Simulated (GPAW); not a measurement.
Runs of GPAW 26.7.0 on TaN. Symmetry: Fm-3m, No. 225, cubic system. Conventional cell: a = 4.423 Å, b = 4.423 Å, c = 4.423 Å, α = 90.00°, β = 90.00°, γ = 90.00°. Ta (site symmetry m-3m) is surrounded by 6 N at 2.21 Å. N (site symmetry m-3m) is surrounded by 6 Ta at 2.21 Å. The cell comes from a database or a generator and needn't be the stable form of this composition.

| task | level | potentials or basis | spin | cell | k mesh | cutoff (eV) | smearing | optimizer | fmax | max steps | convergence | eigensolver | grid spacing | gap on the mesh (eV) | pressure (GPa) | V0 of scaled cells (Å³/atom) | relaxed volume (Å³/atom) | B0 (GPa) |
| --- | --- | --- | --- | --- | --- | --- | --- | --- | --- | --- | --- | --- | --- | --- | --- | --- | --- | --- |
| single point | PBE | GPAW PAW data sets (gpaw-data 1.2.1), pw | off | as given | 10 × 10 × 10 | 800 | gaussian 0.024 eV | - | - | - | - | - | - | none | -1.6 | - | - | - |
| relaxation of cell and atoms | RPBE+D4 | the program's PAW data sets (release 1.2.1) made for this functional, pw | off | relaxed | 10 × 10 × 10 | 800 | fermi-dirac 0.05 eV | FIRE | 0.05 eV/Å | 60 | density=1e-05 forces=0.0001 | - | - | none | -0.1 | - | 10.59 | - |
| relaxation of cell and atoms | revPBE+D4 | the program's PAW data sets (release 1.2.1) made for this functional, pw | off | relaxed | 10 × 10 × 10 | 800 | fermi-dirac 0.05 eV | LBFGS | 0.01 eV/Å | 100 | density=1e-05 forces=0.0001 | - | - | none | 0.1 | - | 10.56 | - |
| relaxation of cell and atoms | BLYP+D4 | PAW data sets generated in the run's folder for this functional, pw | off | relaxed | 10 × 10 × 10 | 800 | fermi-dirac 0.05 eV | BFGS | 0.02 eV/Å | 60 | density=1e-05 forces=0.0001 | davidson | - | none | 0.0 | - | 10.73 | - |
| relaxation of cell and atoms | PBEsol+D3(BJ)+ATM | PAW data sets generated in the run's folder for this functional, pw | off | relaxed | 10 × 10 × 10 | 800 | fermi-dirac 0.05 eV | BFGS | 0.02 eV/Å | 60 | density=1e-05 forces=0.0001 | - | - | none | 0.0 | - | (a) | - |
| single point | PBE | GPAW PAW data sets (gpaw-data 1.2.1), pw | off | as given | 10 × 10 × 10 | 800 | gaussian 0.014 eV | - | - | - | - | - | - | none | -1.6 | - | - | - |
| equation of state | PBE+D4 | GPAW PAW data sets (gpaw-data 1.2.1), pw | off | as given | 8 × 8 × 8 | 800 | fermi-dirac 0.05 eV | - | - | - | - | - | - | - | - | 10.63 | - | (b) |
| band structure | r2SCAN | GPAW PAW data sets (gpaw-data 1.2.1), pw | off | as given | 10 × 10 × 10 | 800 | fermi-dirac 0.05 eV | - | - | - | - | - | - | - | -5.6 | - | - | - |
| single point | PBE | GPAW PAW data sets (gpaw-data 1.2.1), pw | off | as given | 10 × 10 × 10 | 800 | gaussian 0.025 eV | - | - | - | - | - | - | none | -1.6 | - | - | - |
| equation of state | PBE+D3(BJ) | GPAW PAW data sets (gpaw-data 1.2.1), pw | off | as given | 8 × 8 × 8 | 800 | fermi-dirac 0.05 eV | - | - | - | - | - | - | - | - | 10.56 | - | 348 |

Task: Fill in the values left out.

Result: (a) 10.30; (b) 334.

Caveats: the real-space grid changes only in steps as the cell moves (some runs); pairwise dispersion overbinds metals, which lowers pressure and volume (some runs); the PAW data sets were made with another functional, which shifts forces and pressure a little (some runs).

A k mesh can miss the band edges, and the runs leave out spin-orbit coupling on Ta.

A gap of «none» marks a metal or a gap under the smearing width.

Not every run made on this cell is shown here.

Time and hardware: 10 timed runs behind this (inputs of 2 atoms) needed 25 s to 4.9 min of wall time each (median 99 s), on one thread of various Arm Neoverse and Intel Xeon processors. Among them: PBE single point (3 runs), 25 s each; revPBE+D4 cell relaxation, 97 s; PBE+D3(BJ) equation of state, 1.7 min; BLYP+D4 cell relaxation, 2.3 min; r2SCAN band structure, 2.7 min; RPBE+D4 cell relaxation, 4.9 min. This isn't a like-for-like benchmark. The hosts were shared, so the times are rough.
